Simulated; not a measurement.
A run of the program is set up as follows.

File input.yaml:

```yaml
crystal:
  lattice:
    - [4.31, 0.0, 0.0]
    - [-2.155, 3.7325694903, 0.0]
    - [0.0, 0.0, 7.09]
  atoms:
    - { symbol: I, position: [0.6666666667, 0.3333333333, 0.885] }
    - { symbol: I, position: [0.3333333333, 0.6666666667, 0.385] }
    - { symbol: Cu, position: [0.6666666667, 0.3333333333, 0.5] }
    - { symbol: Cu, position: [0.3333333333, 0.6666666667, 0.0] }
kpoints:
  mp_grid: { grid: [7, 7, 4] }
  band_path:
    path:
      - [0.0, 0.0, 0.0]
      - [0.5, 0.0, 0.0]
      - [0.3333333333, 0.3333333333, 0.0]
      - [0.0, 0.0, 0.0]
      - [0.0, 0.0, 0.5]
      - [0.5, 0.0, 0.5]
      - [0.3333333333, 0.3333333333, 0.5]
      - [0.0, 0.0, 0.5]
    npoints: 6
scf:
  occupations: { method: fermi_dirac, width: 0.05 }
hamiltonian:
  xc: pbesol
  pseudopotentials: { kind: all_electron, lapw: { basis_error: 0.002 } }
output:
  forces: true
  stress: true
  eigenvalues: true
```

Potentials or basis: all-electron LAPW, scalar-relativistic.

Launch:

```bash
$ dft run input.yaml --threads 2 --pin off --max-ram 8192MiB --backend cpu --events-out ev --progress --plain --runs-dir out
```

Q: Predict the largest force.

A: 0.126 eV/Å.

Q: What does it give for the band gap on the k mesh?

A: 0.99 eV, direct.

Q: Estimate the band gap along the path.

A: 0.99 eV, direct.

Q: Estimate the pressure.

A: -3.2 GPa.

Forces on the atoms (eV/Å):
```
I    0.000  0.000 -0.126
I    0.000  0.000 -0.126
Cu   0.000  0.000  0.126
Cu   0.000  0.000  0.126
```

Caveat: spin-orbit coupling is left out, which moves the levels of the heavy elements. PBEsol gaps usually lie below the measured ones, often by a third to a half.

Time and hardware: the PBEsol band structure behind this (4 atoms in its input) took 71 s (wall time) on 2 threads of Intel Xeon at 2.5 GHz (Skylake/Cascade Lake), with a peak memory of 0.5 GiB. The host was shared, and the program was a development build.
